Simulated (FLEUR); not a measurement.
## MnSe under changes of volume

One of the cells (20.443 Å³/atom); the others are scaled copies at fixed shape and fractional positions:

```xyz
2
Lattice="0.0000 2.7343 2.7343 2.7343 0.0000 2.7343 2.7343 2.7343 0.0000" Properties=species:S:1:pos:R:3 pbc="T T T"
Se    2.7343    2.7343    2.7343
Mn    0.0000    0.0000    0.0000
```

The cell is a database's computed one.

| Quantity | Value |
| --- | --- |
| Program | FLEUR MaX-R8.1 (later development tree) |
| Functional | PBEsol |
| Potentials or basis | all-electron |
| Basis | FLAPW |
| Kmax | 4.22 1/bohr |
| k mesh | 8 × 8 × 8 |
| Occupations | fermi-dirac, width 0.05 eV |
| Spin | collinear spin, ferromagnetic start |
| Starting moments | [0.0, 4.0] μB |

| volume (Å³/atom) | energy over the lowest point (meV/atom) | moment (μB per cell) |
| --- | --- | --- |
| 19.216 | 0.00 | 4.63 |
| 19.625 | 8.35 | 4.66 |
| 20.034 | 20.14 | 4.67 |
| 20.443 | ? | ? |
| 20.851 | 52.02 | 4.73 |
| 21.260 | 70.88 | 4.77 |
| 21.669 | 90.96 | 4.81 |

Task: What does the run at 20.443 Å³/atom give?

Result: Energy over the lowest point 34.93 meV/atom; moment 4.69 μB per cell.

Worked out: A Birch-Murnaghan fit of order 3 (a polynomial in V^(-2/3)) to the other rows has its minimum at 18.72 Å³/atom, just outside them, with B0 = V·E''(V) = 102 GPa (rough, since the energies scatter). It gives 34.99 meV/atom at 20.443 Å³/atom, against the run's 34.93. A parabola through the other rows of the moment, of slope 0.0717 μB per Å³/atom there, gives 4.70 μB, against the run's 4.69.

Energies are extrapolated to zero smearing.

Caveats: a cell with one magnetic atom can't hold antiferromagnetic order, which such compounds often take.

Run times: 7 timed runs behind this (PBEsol equation of state; inputs of 2 atoms) needed 51 to 57 s of wall time each (median 55 s), on one thread of Intel Xeon 6975P-C (Granite Rapids). Launch command: `inpgen -f crystal.txt -profile fastHighL; fleur_MPI`. The hosts were shared with other jobs.
